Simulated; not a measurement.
## RbAlF₄: consecutive steps of a trajectory

Level of theory: DFT PBEsol, scalar-relativistic, plane waves, PAW. Cutoff 420 eV, shifted (0.5, 0.5, 0.5 steps) 2×2×2 k-points, Fermi–Dirac smearing of 0.039 eV. The mesh is coarse. No spin polarisation.

18 atoms, starting at 1.01 times the perfect crystal's volume (space group P4/mmm, the cell as given, not relaxed at this level); constant energy, velocities drawn at 450 K, fixed cell; 48 steps of 2 fs. The run is short and not equilibrated.

Positions in Å, velocities in 0.01 Å/fs, forces in eV/Å; dE is the potential energy from the first frame shown.

```xyz
18
Lattice="-3.6707 3.6707 0.0000 0.0000 0.0000 -6.3270 -3.6707 -7.3415 0.0000" Properties=species:S:1:pos:R:3:v100:R:3:forces:R:3 pbc="T T T" time_fs=64.00 dE_eV=0.0000 T_K=254
Rb   -1.7815   -1.7775   -3.0676    0.0598    0.0387    0.1505   -0.1046   -0.1584    0.0529
Rb   -1.7840    2.0291   -3.2404    0.0543    0.1517   -0.0608   -0.1559   -0.5259    0.2120
Rb   -5.6281   -1.8953   -3.4626   -0.1201   -0.0053   -0.3984    0.2624    0.3094    0.2031
Al   -3.7096   -3.6769    0.0979    0.2331   -0.3678   -0.1601    0.4350    0.0711    0.3084
Al   -3.6472   -0.1209    0.0858   -0.0564    0.3432    0.2652   -0.1026    1.2020   -1.5342
Al    0.0085   -0.0545   -0.0006   -0.3226   -0.4700    0.0894    0.0245   -0.4051    0.3822
F    -1.8542   -3.6898    0.0876    0.3827   -0.0467   -0.2328   -0.0351   -0.1476    0.2672
F    -1.7717   -0.2490    0.0514   -0.0331   -0.7826    0.0999   -0.3742    0.2708   -0.3186
F    -5.5290   -3.5288    0.1656   -0.0021    0.2110    0.3572    0.0794   -0.1398   -0.4188
F    -3.6674   -1.8436    0.2999    0.1603   -0.1311    0.6139   -0.1088   -1.0045   -0.3454
F    -3.5346    1.7179   -0.0955   -0.2106    0.3096   -0.0124    0.1733    0.2934   -0.1945
F    -3.8071   -5.5188    0.1610    0.1127    0.1802   -0.0822   -0.0422   -0.2073   -0.0508
F    -3.7569   -3.6609   -4.4599    0.0780   -0.1327    0.0362    0.3793   -0.2560    0.3522
F    -3.6299    0.0561   -4.5426    0.6687    0.4707   -0.0330    0.0385    0.2583    1.1960
F     0.0269   -0.2182   -4.5889   -0.3030   -0.2778    0.0903   -0.2010    0.2632    0.7572
F    -3.6621   -3.6474   -1.6194    0.1014   -0.4950   -0.1524   -0.2493    0.0056   -0.6893
F    -3.7012   -0.2350   -1.7156   -0.5114   -0.0525    0.3462    0.0514   -0.0001    0.3754
F     0.1003    0.0238   -1.7247   -0.2093    0.6163    0.0818   -0.0703    0.1710   -0.5550
18
Lattice="-3.6707 3.6707 0.0000 0.0000 0.0000 -6.3270 -3.6707 -7.3415 0.0000" Properties=species:S:1:pos:R:3:v100:R:3:forces:R:3 pbc="T T T" time_fs=66.00 dE_eV=-0.0019 T_K=254
Rb   -1.7803   -1.7768   -3.0646    0.0573    0.0351    0.1517   -0.1209   -0.1601    0.0575
Rb   -1.7830    2.0320   -3.2416    0.0509    0.1399   -0.0560   -0.1507   -0.5200    0.2182
Rb   -5.6305   -1.8953   -3.4705   -0.1141    0.0016   -0.3938    0.2702    0.2999    0.2031
Al   -3.7046   -3.6842    0.0949    0.2614   -0.3582   -0.1357    0.3565    0.1976    0.3720
Al   -3.6484   -0.1131    0.0900   -0.0634    0.4188    0.1542   -0.0921    0.9140   -1.5697
Al    0.0020   -0.0642    0.0014   -0.3157   -0.4937    0.1155    0.1687   -0.2564    0.3487
F    -1.8466   -3.6909    0.0833    0.3756   -0.0609   -0.2032   -0.1041   -0.1331    0.3154
F    -1.7727   -0.2644    0.0531   -0.0733   -0.7513    0.0662   -0.4175    0.3446   -0.3454
F    -5.5290   -3.5247    0.1723    0.0038    0.1948    0.3133    0.0367   -0.1798   -0.4451
F    -3.6643   -1.8472    0.3118    0.1492   -0.2264    0.5764   -0.1098   -0.8708   -0.3930
F    -3.5386    1.7244   -0.0960   -0.1905    0.3359   -0.0335    0.2217    0.2232   -0.2206
F    -3.8049   -5.5154    0.1593    0.1070    0.1534   -0.0857   -0.0688   -0.3202   -0.0189
F    -3.7550   -3.6638   -4.4589    0.1179   -0.1598    0.0705    0.4056   -0.2770    0.3244
F    -3.6165    0.0657   -4.5420    0.6713    0.4978    0.0907    0.0130    0.2746    1.2395
F     0.0207   -0.2235   -4.5863   -0.3232   -0.2500    0.1666   -0.1963    0.2843    0.7449
F    -3.6603   -3.6573   -1.6232    0.0763   -0.4929   -0.2206   -0.2449    0.0365   -0.6524
F    -3.7114   -0.2361   -1.7083   -0.5035   -0.0518    0.3824    0.1037    0.0133    0.3386
F     0.0960    0.0363   -1.7236   -0.2165    0.6316    0.0274   -0.0709    0.1296   -0.5171
18
Lattice="-3.6707 3.6707 0.0000 0.0000 0.0000 -6.3270 -3.6707 -7.3415 0.0000" Properties=species:S:1:pos:R:3:v100:R:3:forces:R:3 pbc="T T T" time_fs=68.00 dE_eV=-0.0073 T_K=257
Rb   -1.7792   -1.7761   -3.0615    0.0543    0.0315    0.1530   -0.1380   -0.1618    0.0602
Rb   -1.7820    2.0347   -3.2427    0.0475    0.1282   -0.0510   -0.1437   -0.5132    0.2248
Rb   -5.6327   -1.8952   -3.4784   -0.1079    0.0083   -0.3892    0.2787    0.2884    0.2037
Al   -3.6991   -3.6912    0.0925    0.2838   -0.3399   -0.1080    0.2698    0.3138    0.4041
Al   -3.6498   -0.1041    0.0919   -0.0693    0.4730    0.0450   -0.0739    0.6005   -1.4854
Al   -0.0042   -0.0742    0.0040   -0.2988   -0.5059    0.1387    0.3043   -0.0864    0.2980
F    -1.8392   -3.6922    0.0795    0.3618   -0.0737   -0.1689   -0.1672   -0.1176    0.3601
F    -1.7746   -0.2791    0.0541   -0.1173   -0.7129    0.0299   -0.4502    0.4130   -0.3681
F    -5.5289   -3.5210    0.1782    0.0053    0.1743    0.2672   -0.0071   -0.2240   -0.4632
F    -3.6614   -1.8526    0.3229    0.1381   -0.3055    0.5342   -0.1092   -0.6877   -0.4372
F    -3.5422    1.7313   -0.0969   -0.1658    0.3545   -0.0570    0.2656    0.1430   -0.2433
F    -3.8028   -5.5126    0.1576    0.0988    0.1156   -0.0860   -0.0936   -0.4231    0.0135
F    -3.7522   -3.6673   -4.4571    0.1601   -0.1890    0.1018    0.4265   -0.2980    0.2914
F    -3.6030    0.0760   -4.5389    0.6713    0.5258    0.2138   -0.0142    0.2760    1.1847
F     0.0140   -0.2282   -4.5822   -0.3429   -0.2202    0.2403   -0.1911    0.3024    0.7067
F    -3.6591   -3.6671   -1.6282    0.0519   -0.4877   -0.2833   -0.2354    0.0644   -0.5830
F    -3.7213   -0.2371   -1.7003   -0.4904   -0.0498    0.4139    0.1537    0.0277    0.2810
F     0.0916    0.0491   -1.7236   -0.2239    0.6424   -0.0216   -0.0751    0.0826   -0.4480
18
Lattice="-3.6707 3.6707 0.0000 0.0000 0.0000 -6.3270 -3.6707 -7.3415 0.0000" Properties=species:S:1:pos:R:3:v100:R:3:forces:R:3 pbc="T T T" time_fs=70.00 dE_eV=-0.0127 T_K=259
Rb   -1.7782   -1.7755   -3.0584    0.0510    0.0278    0.1544   -0.1551   -0.1632    0.0610
Rb   -1.7811    2.0371   -3.2436    0.0444    0.1167   -0.0458   -0.1354   -0.5058    0.2319
Rb   -5.6348   -1.8950   -3.4861   -0.1015    0.0146   -0.3846    0.2878    0.2750    0.2054
Al   -3.6932   -3.6978    0.0906    0.2997   -0.3138   -0.0790    0.1775    0.4151    0.4056
Al   -3.6512   -0.0942    0.0918   -0.0735    0.5047   -0.0542   -0.0447    0.2868   -1.2888
Al   -0.0099   -0.0844    0.0070   -0.2728   -0.5054    0.1578    0.4234    0.1030    0.2360
F    -1.8321   -3.6938    0.0765    0.3419   -0.0848   -0.1303   -0.2249   -0.1016    0.4013
F    -1.7774   -0.2929    0.0543   -0.1640   -0.6677   -0.0084   -0.4682    0.4754   -0.3862
F    -5.5288   -3.5178    0.1830    0.0025    0.1492    0.2197   -0.0485   -0.2708   -0.4728
F    -3.6588   -1.8594    0.3332    0.1271   -0.3648    0.4878   -0.1078   -0.4799   -0.4766
F    -3.5453    1.7385   -0.0983   -0.1368    0.3644   -0.0827    0.3046    0.0523   -0.2623
F    -3.8009   -5.5107    0.1559    0.0881    0.0682   -0.0829   -0.1161   -0.5105    0.0460
F    -3.7486   -3.6714   -4.4548    0.2042   -0.2202    0.1295    0.4411   -0.3172    0.2534
F    -3.5896    0.0868   -4.5335    0.6683    0.5531    0.3268   -0.0452    0.2630    1.0389
F     0.0070   -0.2323   -4.5767   -0.3620   -0.1888    0.3089   -0.1852    0.3171    0.6434
F    -3.6583   -3.6768   -1.6345    0.0287   -0.4799   -0.3375   -0.2213    0.0897   -0.4831
F    -3.7310   -0.2381   -1.6918   -0.4725   -0.0462    0.4384    0.2000    0.0415    0.2012
F     0.0870    0.0620   -1.7245   -0.2318    0.6481   -0.0624   -0.0819    0.0299   -0.3543
18
Lattice="-3.6707 3.6707 0.0000 0.0000 0.0000 -6.3270 -3.6707 -7.3415 0.0000" Properties=species:S:1:pos:R:3:v100:R:3:forces:R:3 pbc="T T T" time_fs=72.00 dE_eV=-0.0140 T_K=260
Rb   -1.7772   -1.7750   -3.0553    0.0473    0.0241    0.1558   -0.1717   -0.1640    0.0606
Rb   -1.7802    2.0393   -3.2445    0.0414    0.1054   -0.0405   -0.1265   -0.4983    0.2394
Rb   -5.6368   -1.8946   -3.4938   -0.0949    0.0207   -0.3799    0.2975    0.2596    0.2082
Al   -3.6871   -3.7037    0.0893    0.3090   -0.2812   -0.0509    0.0819    0.4965    0.3802
Al   -3.6527   -0.0839    0.0898   -0.0753    0.5147   -0.1361   -0.0032   -0.0070   -1.0005
Al   -0.0151   -0.0944    0.0103   -0.2391   -0.4906    0.1723    0.5190    0.3085    0.1693
F    -1.8255   -3.6956    0.0743    0.3164   -0.0943   -0.0876   -0.2772   -0.0854    0.4389
F    -1.7812   -0.3058    0.0537   -0.2115   -0.6166   -0.0482   -0.4679    0.5312   -0.3992
F    -5.5288   -3.5150    0.1869   -0.0043    0.1193    0.1716   -0.0846   -0.3183   -0.4737
F    -3.6563   -1.8672    0.3424    0.1162   -0.4028    0.4377   -0.1066   -0.2685   -0.5102
F    -3.5477    1.7459   -0.1002   -0.1042    0.3646   -0.1101    0.3380   -0.0479   -0.2772
F    -3.7993   -5.5099    0.1542    0.0753    0.0130   -0.0767   -0.1358   -0.5774    0.0777
F    -3.7440   -3.6761   -4.4519    0.2494   -0.2533    0.1530    0.4487   -0.3331    0.2102
F    -3.5763    0.0981   -4.5259    0.6619    0.5786    0.4213   -0.0811    0.2376    0.8223
F    -0.0005   -0.2357   -4.5699   -0.3804   -0.1560    0.3698   -0.1783    0.3278    0.5569
F    -3.6579   -3.6863   -1.6417    0.0071   -0.4696   -0.3802   -0.2032    0.1130   -0.3576
F    -3.7402   -0.2389   -1.6828   -0.4501   -0.0414    0.4536    0.2411    0.0533    0.0984
F     0.0823    0.0750   -1.7261   -0.2406    0.6482   -0.0928   -0.0901   -0.0276   -0.2439
18
Lattice="-3.6707 3.6707 0.0000 0.0000 0.0000 -6.3270 -3.6707 -7.3415 0.0000" Properties=species:S:1:pos:R:3:v100:R:3:forces:R:3 pbc="T T T" time_fs=74.00 dE_eV=-0.0074 T_K=257
Rb   -1.7763   -1.7745   -3.0522    0.0433    0.0204    0.1571   -0.1873   -0.1643    0.0593
Rb   -1.7794    2.0413   -3.2453    0.0387    0.0942   -0.0350   -0.1175   -0.4909    0.2473
Rb   -5.6386   -1.8942   -3.5013   -0.0881    0.0263   -0.3752    0.3079    0.2425    0.2127
Al   -3.6809   -3.7090    0.0886    0.3114   -0.2437   -0.0254   -0.0147    0.5534    0.3342
Al   -3.6542   -0.0736    0.0863   -0.0736    0.5049   -0.1951    0.0502   -0.2674   -0.6497
Al   -0.0195   -0.1040    0.0139   -0.1996   -0.4608    0.1820    0.5861    0.5245    0.1040
F    -1.8194   -3.6976    0.0730    0.2859   -0.1022   -0.0413   -0.3239   -0.0696    0.4726
F    -1.7859   -0.3176    0.0524   -0.2579   -0.5602   -0.0892   -0.4465    0.5801   -0.4068
F    -5.5289   -3.5130    0.1899   -0.0143    0.0846    0.1239   -0.1128   -0.3647   -0.4660
F    -3.6541   -1.8755    0.3507    0.1054   -0.4200    0.3845   -0.1065   -0.0695   -0.5370
F    -3.5494    1.7531   -0.1027   -0.0685    0.3543   -0.1388    0.3654   -0.1552   -0.2878
F    -3.7979   -5.5102    0.1528    0.0607   -0.0478   -0.0672   -0.1524   -0.6199    0.1083
F    -3.7386   -3.6815   -4.4487    0.2949   -0.2876    0.1719    0.4490   -0.3436    0.1616
F    -3.5631    0.1099   -4.5166    0.6515    0.6009    0.4916   -0.1222    0.2028    0.5619
F    -0.0083   -0.2385   -4.5619   -0.3981   -0.1224    0.4210   -0.1702    0.3345    0.4502
F    -3.6580   -3.6956   -1.6497   -0.0124   -0.4571   -0.4091   -0.1817    0.1346   -0.2131
F    -3.7490   -0.2397   -1.6736   -0.4238   -0.0356    0.4572    0.2757    0.0614   -0.0265
F     0.0774    0.0879   -1.7282   -0.2501    0.6423   -0.1115   -0.0984   -0.0888   -0.1255
18
Lattice="-3.6707 3.6707 0.0000 0.0000 0.0000 -6.3270 -3.6707 -7.3415 0.0000" Properties=species:S:1:pos:R:3:v100:R:3:forces:R:3 pbc="T T T" time_fs=76.00 dE_eV=0.0091 T_K=249
Rb   -1.7755   -1.7742   -3.0490    0.0389    0.0167    0.1585   -0.2016   -0.1639    0.0579
Rb   -1.7787    2.0431   -3.2459    0.0361    0.0832   -0.0293   -0.1089   -0.4838    0.2557
Rb   -5.6403   -1.8936   -3.5088   -0.0810    0.0316   -0.3703    0.3190    0.2235    0.2192
Al   -3.6747   -3.7135    0.0883    0.3070   -0.2031   -0.0036   -0.1101    0.5826    0.2744
Al   -3.6556   -0.0637    0.0819   -0.0677    0.4780   -0.2279    0.1130   -0.4867   -0.2687
Al   -0.0231   -0.1129    0.0176   -0.1564   -0.4155    0.1873    0.6216    0.7430    0.0447
F    -1.8140   -3.6997    0.0727    0.2509   -0.1085    0.0082   -0.3642   -0.0546    0.5019
F    -1.7915   -0.3282    0.0502   -0.3011   -0.4991   -0.1306   -0.4027    0.6216   -0.4086
F    -5.5293   -3.5117    0.1919   -0.0267    0.0453    0.0773   -0.1310   -0.4079   -0.4502
F    -3.6521   -1.8840    0.3578    0.0944   -0.4181    0.3290   -0.1085    0.1067   -0.5560
F    -3.5504    1.7601   -0.1057   -0.0303    0.3330   -0.1683    0.3861   -0.2646   -0.2938
F    -3.7969   -5.5118    0.1516    0.0445   -0.1116   -0.0547   -0.1656   -0.6355    0.1373
F    -3.7322   -3.6876   -4.4451    0.3402   -0.3227    0.1856    0.4414   -0.3472    0.1075
F    -3.5502    0.1221   -4.5062    0.6368    0.6194    0.5346   -0.1674    0.1616    0.2858
F    -0.0164   -0.2406   -4.5530   -0.4149   -0.0883    0.4605   -0.1604    0.3370    0.3274
F    -3.6584   -3.7046   -1.6581   -0.0296   -0.4423   -0.4229   -0.1574    0.1551   -0.0571
F    -3.7572   -0.2404   -1.6645   -0.3945   -0.0292    0.4472    0.3024    0.0649   -0.1704
F     0.0723    0.1007   -1.7306   -0.2605    0.6301   -0.1182   -0.1056   -0.1519   -0.0071
```

Q: What is the next frame?

A:
```xyz
18
Lattice="-3.6707 3.6707 0.0000 0.0000 0.0000 -6.3270 -3.6707 -7.3415 0.0000" Properties=species:S:1:pos:R:3:v100:R:3:forces:R:3 pbc="T T T" time_fs=78.00 dE_eV=0.0350 T_K=237
Rb   -1.7747   -1.7739   -3.0459    0.0342    0.0130    0.1597   -0.2142   -0.1627    0.0569
Rb   -1.7780    2.0447   -3.2464    0.0338    0.0724   -0.0235   -0.1014   -0.4770    0.2645
Rb   -5.6418   -1.8929   -3.5161   -0.0737    0.0364   -0.3652    0.3309    0.2028    0.2278
Al   -3.6686   -3.7171    0.0884    0.2958   -0.1614    0.0136   -0.2017    0.5829    0.2075
Al   -3.6569   -0.0545    0.0772   -0.0572    0.4369   -0.2335    0.1808   -0.6620    0.1120
Al   -0.0257   -0.1207    0.0214   -0.1118   -0.3548    0.1887    0.6249    0.9537   -0.0060
F    -1.8094   -3.7019    0.0733    0.2123   -0.1133    0.0604   -0.3965   -0.0410    0.5263
F    -1.7979   -0.3375    0.0471   -0.3386   -0.4343   -0.1719   -0.3365    0.6553   -0.4044
F    -5.5300   -3.5112    0.1930   -0.0404    0.0019    0.0328   -0.1379   -0.4464   -0.4267
F    -3.6503   -1.8923    0.3638    0.0832   -0.3997    0.2720   -0.1130    0.2550   -0.5668
F    -3.5507    1.7665   -0.1094    0.0096    0.3008   -0.1982    0.3993   -0.3690   -0.2949
F    -3.7962   -5.5147    0.1506    0.0272   -0.1755   -0.0394   -0.1753   -0.6238    0.1646
F    -3.7250   -3.6944   -4.4412    0.3842   -0.3577    0.1935    0.4257   -0.3425    0.0479
F    -3.5377    0.1347   -4.4952    0.6174    0.6336    0.5500   -0.2151    0.1166    0.0172
F    -0.0249   -0.2420   -4.5435   -0.4306   -0.0541    0.4869   -0.1486    0.3355    0.1932
F    -3.6592   -3.7133   -1.6666   -0.0443   -0.4256   -0.4205   -0.1313    0.1745    0.1027
F    -3.7648   -0.2409   -1.6557   -0.3628   -0.0227    0.4220    0.3203    0.0632   -0.3266
F     0.0670    0.1131   -1.7330   -0.2715    0.6115   -0.1133   -0.1106   -0.2150    0.1045
```

Wall time of the runs with 18 atoms in the input: PBEsol single point, 2.6 s; PBEsol dynamics run, 77 s. They ran on 4 threads (processor not recorded). Launch command: `dft run input.yaml --threads 4 --pin off --max-ram 5120MiB --backend cpu --events-out ev --progress --plain --runs-dir out`. This isn't a like-for-like benchmark. The program was a development build.
